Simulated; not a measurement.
The system is MgAu.

```xyz
2
Lattice="3.2590 0.0000 0.0000 0.0000 3.2590 0.0000 0.0000 0.0000 3.2590" Properties=species:S:1:pos:R:3 pbc="T T T"
Au    0.0000    0.0000    0.0000
Mg    1.6295    1.6295    1.6295
```

Base run:

| Quantity | Value |
| --- | --- |
| Program | unnamed code |
| Functional | PBE |
| Potentials or basis | built-in PAW |
| Cutoff | 420 eV (not typed: the program's choice for these potentials) |
| k mesh | 8 × 8 × 8 |
| Occupations | gaussian, width 0.1 eV |
| Spin | no spin polarisation |

Its results: band gap on the k mesh none (metal or under the smearing width); pressure 4.2 GPa.

Q: The run is repeated on the same cell with these changes: functional from PBE to RPBE; occupations from gaussian, width 0.1 eV to gaussian, width 0.02 eV. What comes out?

A: Band gap on the k mesh none (metal or under the smearing width); pressure 6.9 GPa.

Caveats: the PAW data sets come from PBE, with cores solved anew for the run's functional, which leaves a small shift of forces and pressure (some runs).

Wall time of the runs with 2 atoms in the input: PBE single point, 0.44 s; RPBE single point, 0.51 s. They ran on 2 threads of Intel Xeon 6975P-C (Granite Rapids). Each time covers all that its run computed. The hosts were shared, and the program was a development build.
